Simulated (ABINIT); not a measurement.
# WO3 (P6/mmm) in ABINIT: band structure with r2SCAN

Aim: the band structure of WO3 with r2SCAN.

Everything below comes from runs of ABINIT 10.8.3 (patched build). Logs are shortened: lines on timing, memory, paths and dates and some standing lists are left out, and cuts for length are marked. The log counts tension as positive stress, the text compression.

## (1) The structure

The structure is hexagonal, space group P6/mmm (No. 191). Conventional cell: a = 7.298 Å, b = 7.298 Å, c = 3.899 Å, α = 90.00°, β = 90.00°, γ = 120.00°. W (site symmetry mmm) has 6 O at 1.89 to 1.95 Å as nearest neighbours. O (site symmetry mm2) is surrounded by 2 W at 1.89 Å. O (site symmetry mmm) has 2 W at 1.95 Å as nearest neighbours.

## (2) Band structure, r2SCAN

Contents of run.abi:

```
ndtset 2

pp_dirpath "./"
pseudos "W.GGA_PBE-JTH.xml, O.GGA_PBE-JTH.xml"

acell 13.7912212575 13.7912212575 7.3680421599
rprim
     1.0000000000     0.0000000000     0.0000000000
    -0.5000000000     0.8660254038     0.0000000000
     0.0000000000     0.0000000000     1.0000000000
ntypat 2
znucl 74 8
natom 12
typat 1 1 1 2 2 2 2 2 2 2 2 2
xred
     0.0000000000     0.5000000000     0.0000000000
     0.5000000000     0.5000000000     0.0000000000
     0.5000000000     0.0000000000     0.0000000000
     0.4240000000     0.2120000000     0.0000000000
     0.2120000000     0.7880000000     0.0000000000
     0.7880000000     0.5760000000     0.0000000000
     0.5760000000     0.7880000000     0.0000000000
     0.7880000000     0.2120000000     0.0000000000
     0.2120000000     0.4240000000     0.0000000000
     0.0000000000     0.5000000000     0.5000000000
     0.5000000000     0.5000000000     0.5000000000
     0.5000000000     0.0000000000     0.5000000000

ecut 28.0
pawecutdg 50.0
pawovlp 30

ixc -497498
usekden 1
pawxcdev 0

occopt 3
tsmear 0.05 eV

nstep 100

iomode 3
prtwf 0
prteig 0
prtebands 0
enunit 1
prtden1 1
prtkden1 1

kptopt1 1
ngkpt1 2 2 4
nshiftk1 1
shiftk1 0.0 0.0 0.0
nband1 58
tolvrs1 1.0e-7

iscf2 -2
getden2 1
getkden2 1
nband2 64
nbdbuf2 4
tolwfr2 1.0e-11
kptopt2 -7
ndivsm2 6
prteig2 1
prtvol2 -3
kptbounds2
     0.0000000000     0.0000000000     0.0000000000
     0.5000000000     0.0000000000     0.0000000000
     0.3333333333     0.3333333333     0.0000000000
     0.0000000000     0.0000000000     0.0000000000
     0.0000000000     0.0000000000     0.5000000000
     0.5000000000     0.0000000000     0.5000000000
     0.3333333333     0.3333333333     0.5000000000
     0.0000000000     0.0000000000     0.5000000000
```

Potentials or basis: JTH PAW PBE v2.0.

On the command line:

```bash
$ mpirun --bind-to none -np 4 abinit run.abi > log 2>&1
```

run.abo:

```text
.Version 10.8.3 of ABINIT
 DATASET    1 : space group P6/m m m (#191); Bravais hP (primitive hexag.)
================================================================================
 Values of the parameters that define the memory need for DATASET  1.
     intxc =       0    ionmov =       0      iscf =      17    lmnmax =      18
     lnmax =       6     mgfft =      72  mpssoang =       3    mqgrid =    3802
     natom =      12  nloc_mem =       2    nspden =       1   nspinor =       1
    nsppol =       1      nsym =      24    n1xccc =       1    ntypat =       2
    occopt =       3   xclevel =       2
       mpw =        8604          nfft =      186624          nkpt =           6
Pmy_natom=         3
 PAW method is used; the additional fine FFT grid is defined by:
   mgfftf=        90    nfftf =    388800
================================================================================
================================================================================

 DATASET    2 : space group P6/m m m (#191); Bravais hP (primitive hexag.)
================================================================================
 Values of the parameters that define the memory need for DATASET  2.
     intxc =       0    ionmov =       0      iscf =      -2    lmnmax =      18
     lnmax =       6     mgfft =      72  mpssoang =       3    mqgrid =    3802
     natom =      12  nloc_mem =       2    nspden =       1   nspinor =       1
    nsppol =       1      nsym =      24    n1xccc =       1    ntypat =       2
    occopt =       3   xclevel =       2
       mpw =        8657          nfft =      186624          nkpt =          74
Pmy_natom=         3
 PAW method is used; the additional fine FFT grid is defined by:
   mgfftf=        90    nfftf =    388800
================================================================================
================================================================================

--------------------------------------------------------------------------------
------------- Echo of variables that govern the present computation ------------
--------------------------------------------------------------------------------
 -outvars: echo values of preprocessed input variables --------
            acell      1.3791221258E+01  1.3791221258E+01  7.3680421599E+00 Bohr
              amu      1.83850000E+02  1.59994000E+01
             ecut      2.80000000E+01 Hartree
           enunit           1
           getden1          0
           getden2          1
          getkden1          0
[... 2011 lines left out ...]
  -2.62985   -2.28567   -2.28404   -2.28171   -2.24036   -1.36926   -1.36559   -1.22983
  -1.09323   -1.08222   -1.02263   -1.00498   -0.83676   -0.66618   -0.62937   -0.61957
   1.17519    1.28642    1.30450    2.96315    2.96935    4.65177    4.74255    4.75451
[... 635 lines left out ...]
  -6.47425   -6.29342   -6.29087   -5.56722   -5.35757   -5.03902   -5.03338   -2.86705
  -2.81386   -2.74465   -2.51682   -2.47690   -2.37464   -2.30485   -2.29483   -2.19429
  -2.03808   -1.58640   -1.56167   -1.06598   -1.05382    0.21807    0.29626    0.29836
   2.99189    2.99811    4.32853    4.37983    4.38221    5.43583    5.84241    5.88955
   5.89545    8.00612    8.01780    9.57050    9.78572   10.70537   11.72821   12.59745
 kpt#  74, nband= 64, wtk=  1.00000, kpt=  0.0000  0.0000  0.5000 (reduced coord)
 -76.76290  -76.76022  -76.76022  -40.29778  -40.28754  -40.28754  -40.19414  -40.16283
 -40.15453  -40.15453  -40.15006  -40.15006  -19.25244  -18.83829  -18.83829  -17.35783
 -17.28063  -17.28063  -17.00151  -16.92578  -16.92578   -7.21978   -7.01688   -7.01688
  -6.47445   -6.29460   -6.29460   -5.57588   -5.36320   -5.04071   -5.04071   -2.83695
  -2.73096   -2.73096   -2.44473   -2.37098   -2.32073   -2.32073   -2.27268   -2.27268
  -2.21260   -1.59975   -1.59975   -1.05011   -1.05011    0.22068    0.30011    0.30011
   2.97850    2.97850    4.32456    4.37778    4.37778    5.43939    5.85201    5.90030
   5.90030    7.99831    7.99831    9.55415    9.77733   10.69714   11.73103   12.60419

== END DATASET(S) ==============================================================
================================================================================

 -outvars: echo values of variables after computation  --------
            acell      1.3791221258E+01  1.3791221258E+01  7.3680421599E+00 Bohr
           etotal1    -2.2196712026E+02
            fcart1    -1.8070036208E-20  1.8070036208E-20  5.7101439838E-31
                      -1.8070036208E-20  1.8070036208E-20  5.7101439838E-31
                      -1.8070036208E-20  1.8070036208E-20  5.7101439838E-31
                       1.6354189473E-03  9.4420956945E-04  1.1420287968E-30
                       1.6354189473E-03 -9.4420956945E-04  1.7130431951E-30
                      -1.8070036208E-20 -1.8884191389E-03  5.7101439838E-31
                      -1.6354189473E-03 -9.4420956945E-04  0.0000000000E+00
                      -1.6354189473E-03  9.4420956945E-04 -2.8550719919E-30
                      -1.8070036208E-20  1.8884191389E-03 -3.9971007887E-30
                      -1.8070036208E-20  1.8070036208E-20  5.7101439838E-31
                      -1.8070036208E-20  1.8070036208E-20  5.7101439838E-31
                      -1.8070036208E-20  1.8070036208E-20  5.7101439838E-31
            rprim      1.0000000000E+00  0.0000000000E+00  0.0000000000E+00
                      -5.0000000000E-01  8.6602540380E-01  0.0000000000E+00
                       0.0000000000E+00  0.0000000000E+00  1.0000000000E+00
           strten1    -1.3632514404E-04 -1.3632514446E-04  4.8789872751E-04
                       0.0000000000E+00  0.0000000000E+00  0.0000000000E+00
           xangst     -1.8244999988E+00  3.1601266963E+00  0.0000000000E+00
                       1.8244999988E+00  3.1601266963E+00  0.0000000000E+00
                       3.6489999975E+00  0.0000000000E+00  0.0000000000E+00
                       2.3207639984E+00  1.3398937192E+00  0.0000000000E+00
                      -1.3282359991E+00  4.9803596734E+00  0.0000000000E+00
                       3.6489999975E+00  3.6404659542E+00  0.0000000000E+00
                       1.3282359991E+00  4.9803596734E+00  0.0000000000E+00
                       4.9772359966E+00  1.3398937192E+00  0.0000000000E+00
                      -6.2071710685E-17  2.6797874385E+00  0.0000000000E+00
                      -1.8244999988E+00  3.1601266963E+00  1.9494999987E+00
                       1.8244999988E+00  3.1601266963E+00  1.9494999987E+00
                       3.6489999975E+00  0.0000000000E+00  1.9494999987E+00
             xred     -1.7581753018E-17  5.0000000000E-01  0.0000000000E+00
                       5.0000000000E-01  5.0000000000E-01  0.0000000000E+00
                       5.0000000000E-01  0.0000000000E+00  0.0000000000E+00
                       4.2400000000E-01  2.1200000000E-01  0.0000000000E+00
                       2.1200000000E-01  7.8800000000E-01  0.0000000000E+00
                       7.8800000000E-01  5.7600000000E-01  0.0000000000E+00
                       5.7600000000E-01  7.8800000000E-01  0.0000000000E+00
                       7.8800000000E-01  2.1200000000E-01  0.0000000000E+00
                       2.1200000000E-01  4.2400000000E-01  0.0000000000E+00
                      -1.7581753018E-17  5.0000000000E-01  5.0000000000E-01
                       5.0000000000E-01  5.0000000000E-01  5.0000000000E-01
                       5.0000000000E-01  0.0000000000E+00  5.0000000000E-01
 Calculation completed.
```

Run time: 26 min. Hardware: 4 MPI ranks of Intel Xeon Platinum 8259CL at 2.50GHz (Skylake/Cascade Lake), shared host; peak memory 1.6 GiB.

What came out:

| Item | Value |
| --- | --- |
| Free energy | -6040.0330 eV |
| Pressure | -2.1 GPa |
| Largest force | 0.097 eV/Å |
| Band gap on the k mesh | 0.85 eV, indirect (least direct gap 1.77 eV) |
| Band gap along the path | 0.85 eV, indirect (least direct gap 1.77 eV) |

Forces in eV/Å, atoms in the order of the input:
```
W    0.000  0.000  0.000
W    0.000  0.000  0.000
W    0.000  0.000  0.000
O    0.084  0.049  0.000
O    0.084 -0.049  0.000
O    0.000 -0.097  0.000
O   -0.084 -0.049  0.000
O   -0.084  0.049  0.000
O    0.000  0.097  0.000
O    0.000  0.000  0.000
O    0.000  0.000  0.000
O    0.000  0.000  0.000
```

Levels at the corners of the path, in eV from the valence-band top:
| point | band 44 | band 45 | band 46 | band 47 | band 48 | band 49 | band 50 | band 51 | band 52 | band 53 |
| --- | --- | --- | --- | --- | --- | --- | --- | --- | --- | --- |
| Γ | -1.30 | -1.12 | -0.96 | -0.92 | -0.92 | 0.85 | 0.97 | 0.97 | 2.65 | 2.65 |
| M | -1.31 | -1.22 | -0.94 | -0.91 | -0.85 | 0.93 | 2.82 | 2.88 | 2.90 | 2.94 |
| K | -1.33 | -1.33 | -1.12 | -1.12 | -0.71 | 1.99 | 1.99 | 2.19 | 2.73 | 3.63 |
| Γ | -1.30 | -1.12 | -0.96 | -0.92 | -0.92 | 0.85 | 0.97 | 0.97 | 2.65 | 2.65 |
| A | -1.35 | -1.35 | -0.08 | 0.00 | 0.00 | 2.68 | 2.68 | 4.02 | 4.08 | 4.08 |
| L | -0.74 | -0.60 | -0.55 | -0.45 | -0.03 | 2.94 | 3.84 | 4.06 | 4.45 | 4.57 |
| H | -0.91 | -0.85 | -0.31 | -0.22 | -0.22 | 2.78 | 4.27 | 4.27 | 4.31 | 4.31 |
| A | -1.35 | -1.35 | -0.08 | 0.00 | 0.00 | 2.68 | 2.68 | 4.02 | 4.08 | 4.08 |

Caveat: the k mesh is coarse (spacing up to 0.50 Å⁻¹), so the values aren't converged; totals of a meta-GGA on PAW files have another zero than those of a GGA; the PAW data sets were made with another functional, which shifts forces and pressure a little; spin-orbit coupling is left out, which moves the levels of the heavy elements; the atomic spheres overlap. r2SCAN opens gaps a little over a GGA but as a rule still falls short of measured ones.
